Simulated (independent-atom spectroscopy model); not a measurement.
**Electron backscattering and penetration of MnPtF₆**

Material: MnPtF₆, density 5.68 g/cm³ (from a cell in the Crystallography Open Database). Simulated by single-scattering Monte Carlo in a thick homogeneous target (6000 tracks per energy, so values carry statistical noise): Dirac partial-wave elastic cross sections of free atoms and continuous slowing down by the Joy-Luo formula, without straggling or secondary electrons. Tracks are followed down to 3 % of the beam energy or 100 eV, whichever is larger.

Input settings:

```yaml
task: "sem"
elements: ["Mn", "Pt", "F"]
counts: [1, 1, 6]
density: 5.68   # g/cm^3
beam_energy: [5, 15, 30]   # keV
tilt: 0   # deg
```

Beam tilt 0° from the normal.

```
beam (keV)  backscatter coefficient  mean exit energy / beam energy  depth holding 99 % of tracks (nm)  median deposition depth (nm)  radius holding 90 % of exits (nm)
         5                     0.32                            0.71                                190                            60                                 91
        15                     0.33                            0.72                               1100                           320                                550
        30                     0.35                            0.72                               3200                          1000                               1800
```

Run: 0.83 s of CPU time on 1 thread of Intel(R) Xeon(R) Processor @ 2.60GHz (shared host), peak memory 0.87 GiB.
